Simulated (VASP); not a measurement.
A run of VASP 6.6.1 is set up as follows.

The input INCAR:

```
SYSTEM = CsH
ALGO = Normal ; EDIFF = 1E-6
ENCUT = 520 ; GGA = PE
ISIF = 2 ; ISMEAR = 0
LASPH = .True. ; LCHARG = .True.
LELF = .True. ; LREAL = .False.
LVHAR = .True. ; LWAVE = .False.
NBANDS = 12 ; NELM = 100
PREC = Accurate ; SIGMA = 0.1
```

The input KPOINTS:

```
k-points
0
Gamma
  6 6 6
  0 0 0
```

Contents of POSCAR:

```
CsH
1.0
    0.0000000000      3.1880000000      3.1880000000
    3.1880000000      0.0000000000      3.1880000000
    3.1880000000      3.1880000000      0.0000000000
Cs H
1 1
Direct
    0.0000000000      0.0000000000      0.0000000000
    0.5000000000      0.5000000000      0.5000000000
```

Potentials or basis: VASP PAW PBE potentials, release 64 (Cs_sv, H).

Run with:

```console
$ cat potpaw_PBE.64/Cs_sv/POTCAR potpaw_PBE.64/H/POTCAR > POTCAR
$ mpirun -np 1 vasp_std > vasp.out
```

(1) Predict the band gap on the k mesh.

(2) What does it give for the pressure?

## Answers

(1) 2.31 eV, direct.

(2) 0.3 GPa.

Caveat: spin-orbit coupling is left out, which moves the levels of the heavy elements.

The PBE single point behind this (2 atoms in its input) took 13 s (wall time) on one MPI rank of Intel Xeon Platinum 8259CL (Skylake/Cascade Lake). The host was shared with other jobs.
